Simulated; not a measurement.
## ZnPt: the effect of functional

ZnPt:

```xyz
2
Lattice="2.8640 0.0000 0.0000 0.0000 2.8640 0.0000 0.0000 0.0000 3.5100" Properties=species:S:1:pos:R:3 pbc="T T T"
Pt    0.0000    0.0000    0.0000
Zn    1.4320    1.4320    1.7550
```

Alike in all runs:

| Item | Value |
| --- | --- |
| Program | unnamed code |
| Task | band structure |
| Potentials or basis | built-in PAW |
| k mesh | 9 × 9 × 8 |
| Occupations | fermi-dirac, width 0.05 eV |
| Spin | no spin polarisation |

Task: One run gave: pressure -10.9 GPa. Which functional did it use?
A. BLYP
B. PBEsol
C. r2SCAN
D. LDA

Result: D.

| functional | cutoff | pressure (GPa) |
| --- | --- | --- |
| BLYP | 420 eV | 12.8 |
| r2SCAN | 500 eV | -3.2 |
| PBEsol | 420 eV | -5.8 |
| LDA | 420 eV | -10.9 |

Caveats: the PAW data sets come from PBE, with cores solved anew for the run's functional, which leaves a small shift of forces and pressure; the potentials were made for another functional, which shifts forces and pressure (some runs).

Not every run made on this cell is shown here.

Wall times with 2 atoms in the input: LDA band structure, 1.9 s; PBEsol band structure, 2.4 s; BLYP band structure, 3 s; r2SCAN band structure, 6.3 s. They ran on 2 threads of Arm Neoverse V1 or Arm Neoverse V2. The times give a sense of scale, and aren't a controlled comparison. The hosts were shared with other jobs. The program was a development build.
